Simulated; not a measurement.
## Is this Nb₂AlC structure a true minimum?

It was relaxed at this level from a Materials Project cell.

Computed with an electronic-structure code, DFT PBE, scalar-relativistic, plane waves, PAW. Cutoff 420 eV; k points 12×12×4 on the computed 8-atom cell (Γ-centred); Gaussian smearing, width 0.10 eV; no spin polarisation.

The cell below (8 atoms, space group P6_3/mmc (No. 194)) is relaxed within its symmetry.

```yaml
crystal:
  lattice:
    - [3.11731, 0.00000, 0.00000]
    - [-1.55865, 2.69967, 0.00000]
    - [0.00000, 0.00000, 13.94400]
  atoms:
    - { symbol: Al, position: [0.33333, 0.66667, 0.75000] }
    - { symbol: Al, position: [0.66667, 0.33333, 0.25000] }
    - { symbol: Nb, position: [0.33333, 0.66667, 0.08899] }
    - { symbol: Nb, position: [0.66667, 0.33333, 0.58899] }
    - { symbol: Nb, position: [0.66667, 0.33333, 0.91101] }
    - { symbol: Nb, position: [0.33333, 0.66667, 0.41101] }
    - { symbol: C, position: [0.00000, 0.00000, 0.00000] }
    - { symbol: C, position: [0.00000, 0.00000, 0.50000] }
```

For the test it was strained at random (σ = 1.5 % a component), the atoms were moved at random (σ = 0.05 Å), and all was relaxed again on a coarse 12×12×2 mesh (in the run’s order of axes) with 0.20 eV smearing, with no symmetry imposed.

Question: What happens?

Answer: It returns, within 1 meV/atom of the unmoved cell on that mesh and with the same symmetry when read at 0.1 Å. No instability shows in this cell; modes of other wave vectors, which need another repeat, aren't tested.

Wall-clock times with 8 atoms in the input, where recorded: PBE single point, 4.6 s; PBE cell relaxation (2 runs), 51 s to 2.7 min each. They ran on one thread of Intel Xeon 6975P-C (Granite Rapids). Launch command: `dft run input.yaml --threads 1 --pin off --max-ram 2560MiB --backend cpu --events-out ev --progress --plain --runs-dir out`. Each time covers all that its run computed. The hosts were shared, so the times are rough. The program was a development build.
